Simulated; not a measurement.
input.yaml for KCrSe₂

```yaml
crystal:
  lattice:
    - [1.9007360694, 1.0973904813, 7.3922001681]
    - [-1.9007360694, 1.0973904813, 7.3922001681]
    - [0.0, -2.1947809627, 7.3922001681]
  atoms:
    - { symbol: K, position: [0.0, 0.0, 0.0] }
    - { symbol: Cr, position: [0.5, 0.5, 0.5], spin: 3.0 }
    - { symbol: Se, position: [0.77277, 0.77277, 0.77277] }
    - { symbol: Se, position: [0.22723, 0.22723, 0.22723] }
basis:
  ecutwfc: "38 Ry"
kpoints:
  mp_grid: { grid: [3, 3, 3] }
hamiltonian:
  xc: pbe
scf:
  occupations: { method: methfessel_paxton, width: 0.035 }
  lower_state_search: "off"
output:
  forces: true
  stress: true
  eigenvalues: true
  populations: true
magnetization:
  spin_polarized: true
```

Command:

```bash
dft run input.yaml --threads 1 --pin off --max-ram 1331MiB --backend cpu --events-out ev --progress --plain --runs-dir out
```

Output, shortened (HF is the Harris–Foulkes energy, dr2 the density residual in eV):

```text
basis.fft_grid_basis auto: the FFT boxes are laid along the combinations [[1, 0, -1], [0, 1, -1], [0, 0, 1]] of the cell's own vectors, 3.801, 3.801 and 7.711 Å long. The dense box has 30×30×60 points. Along the cell's own vectors, as sized, it would have 60×60×60, 4.00 times as many. Of the 12 symmetry operations that the crystal satisfies within crystal.symmetry.tolerance (time reversal apart …
Pseudopotential: K, paw, valence charge 9, recommended cutoff 420 eV (normal)
Pseudopotential: Cr, paw, valence charge 14, recommended cutoff 420 eV (normal)
Pseudopotential: Se, paw, valence charge 16, recommended cutoff 420 eV (normal)
Crystal: 4 atoms, lattice volume = 92.514 Å³
Basis set: ecut = 517.0163 eV, 2469 PW (Γ), FFT grids on a1−a3, a2−a3, a3, exchange–correlation on 60×60×120 points (8 copies of the dense FFT grid, shifted against one another)
Bands: 35, of which v1, the nominal top of the filled ones, is band 28 counted from 1 (27 counted from 0)
Symmetry: 12 space group operations
Space group: R-3m (ITA 166), of the structure as read, at distance tolerance 4.5e-5 Å
k-points: 6 of 27
Initial density: superposition of atomic densities
Starting moments: Σ|m| = 3 μB on 1 of 4 sites
SCF iter   1: HF=-15859.704598 eV  Δρ=6.04e-2 (↑6.04e-2 ↓4.21e-2) dr2=2.84e1  dr2_m=1.51e-1  M=2.497 μB ∫|m|=2.795 μB
spin=Collinear: Kerker preconditioning applied to the charge; magnetization (m = ρ↑ − ρ↓) channel mixes plain (no charge-response kernel on spin).
SCF iter   2: HF=-15857.996428 eV  S|Δr|=    0.00e0  Δρ=3.54e-2 (↑3.54e-2 ↓2.24e-2) dr2=4.85e0  dr2_m=3.78e-1  M=3.000 μB ∫|m|=3.496 μB
spin=Collinear: Resta preconditioning applied to the charge; magnetization (m = ρ↑ − ρ↓) channel mixes plain (no charge-response kernel on spin).
SCF iter   3: HF=-15857.296915 eV  S|Δr|=    0.00e0  Δρ=2.23e-2 (↑2.23e-2 ↓1.59e-2) dr2=1.81e0  dr2_m=1.80e-1  M=3.000 μB ∫|m|=3.504 μB
SCF iter   4: HF=-15856.942184 eV  S|Δr|=    0.00e0  Δρ=1.03e-2 (↑1.03e-2 ↓4.26e-3) dr2=1.81e-1  dr2_m=1.71e-2  M=3.000 μB ∫|m|=3.575 μB
   ...
SCF iter  10: HF=-15856.924468 eV  S|Δr|=    0.00e0  Δρ=1.06e-5 (↑1.06e-5 ↓9.54e-6) dr2=1.74e-6  dr2_m=9.75e-10  M=3.000 μB ∫|m|=3.569 μB
SCF iter  11: HF=-15856.924468 eV  S|Δr|=    0.00e0  Δρ=5.48e-6 (↑5.48e-6 ↓3.55e-6) dr2=1.03e-7  dr2_m=1.56e-9  M=3.000 μB ∫|m|=3.569 μB
SCF iter  12: F=-15856.924468 eV  HF=-15856.924468 eV  S|Δr|=    0.00e0  Δρ=2.21e-6 (↑2.21e-6 ↓9.69e-7) dr2=1.02e-8  dr2_m=4.81e-10  M=3.000 μB ∫|m|=3.569 μB
SCF 1 converged in 12 iterations: F = -15856.924468 eV  dr2 = 1.02e-8
this state was not tested for a lower state beside it, because cold or Methfessel-Paxton smearing, or corrected tetrahedra, fill the levels in a way that the test cannot read (fill_not_monotonic; see scf.lower_state_search)
SCF converged after 12 iterations
Magnetization: 3.0000 μB (29.0000 up, 26.0000 down)
Absolute magnetization: 3.5564 μB (∫|ρ↑−ρ↓|, with the PAW one-centre terms)
Per-site moments (μB) at R_I (Å): [(-0.0050, 1.3273), (2.9041, 1.0614), (-0.0939, 1.0614), (-0.0939, 1.0614)]
Free energy (F): -15856.924468 eV
E sigma→0 (E₀):  -15856.924468 eV
Fermi energy:    9.082366 eV
Step filling:    the computed levels leave a gap of 1.2778 eV = 36.5 smearing widths at the electron count; against every level under it full and every level over it empty, smearing changes F+E_penalty+E_count by +2.38e-145 meV and its σ→0 estimate by -3.95e-143 meV
--- Forces (eV/Å), atoms counted from 1 ---
  atom   1  K      0.00000000    -0.00000000     0.00000000
  atom   2  Cr    -0.00000000     0.00000000     0.00000000
  atom   3  Se    -0.00000000    -0.00000000     0.15716777
  atom   4  Se     0.00000000     0.00000000    -0.15716777
--- Stress (GPa, compression-positive) ---
        2.256259       0.000000       0.000000
        0.000000       2.256259       0.000000
        0.000000       0.000000       0.299811
  P = ⅓ Tr σ = 1.6041 GPa (16.041 kbar)
```

Settings here are deliberately varied, not converged.

Time and hardware: of two timed runs behind this (PBE single point; inputs of 4 atoms), the shorter needed 11 s of wall time and the longer 41 s, on one thread (processor not recorded). The program was a development build.
